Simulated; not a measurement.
Crystal: Cs2Se.

```
Cs Se
1.0
     0.00000   10.63471    2.79403
     5.21463    0.00000    2.79403
     5.21463   10.63471    0.00000
Cs Se
4 2
Direct
  0.93931 0.46694 0.68719
  0.46694 0.93931 0.90656
  0.34344 0.56281 0.78306
  0.56281 0.34344 0.31069
  0.22015 0.22015 0.27985
  0.97015 0.97015 0.02985
```

The cell comes from a database or a generator and needn't be the stable form of this composition.

| Property | Result |
| --- | --- |
| Program | unnamed code |
| Task | single point |
| Functional | PBE |
| Potentials or basis | built-in PAW |
| Cutoff | 420 eV (not typed: the program's choice for these potentials) |
| k mesh | 6 × 6 × 6 |
| Occupations | fermi-dirac, width 0.05 eV |
| Spin | no spin polarisation |

On this cell: pressure -0.1 GPa; largest force 0.025 eV/Å; band gap on the k mesh 1.75 eV, indirect (least direct gap 2.02 eV).

The same run follows on a disturbed copy (atoms moved at random, drawn with an rms of 0.05 Å):

```
Cs Se
1.0
     0.00000   10.63471    2.79403
     5.21463    0.00000    2.79403
     5.21463   10.63471    0.00000
Cs Se
4 2
Direct
  0.93939 0.46299 0.69324
  0.46882 0.93938 0.90201
  0.34460 0.57095 0.78375
  0.57995 0.35223 0.29276
  0.21730 0.21390 0.28088
  0.97418 0.96730 0.02593
```

**Question.** What changes?

**Answer.** The energy moves by +2.4 meV/atom; pressure -0.1 GPa; largest force 0.149 eV/Å; band gap on the k mesh 1.74 eV, indirect (least direct gap 1.99 eV).

Forces in eV/Å, atoms in the order of the input:
```
Cs  -0.104 -0.107  0.011
Cs   0.066  0.057 -0.006
Cs  -0.095 -0.022 -0.036
Cs   0.060  0.053 -0.089
Se   0.021  0.034  0.040
Se   0.052 -0.015  0.081
```

Stress tensor (GPa, compression positive):
```
-0.08  0.03  0.00
 0.03 -0.11  0.05
 0.00  0.05 -0.23
```

Caveats: spin-orbit coupling is left out, which moves the levels of the heavy elements.

A k mesh can miss the band edges.

Timing: of two timed runs behind this (PBE single point; inputs of 6 atoms), the shorter took 24 s of wall time and the longer 93 s, on 2 threads of Arm Neoverse V1. Launch command: `dft run input.yaml --threads 2 --pin off --max-ram 5120MiB --backend cpu --events-out ev --progress --plain --runs-dir out`. The hosts were shared, and the program was a development build.
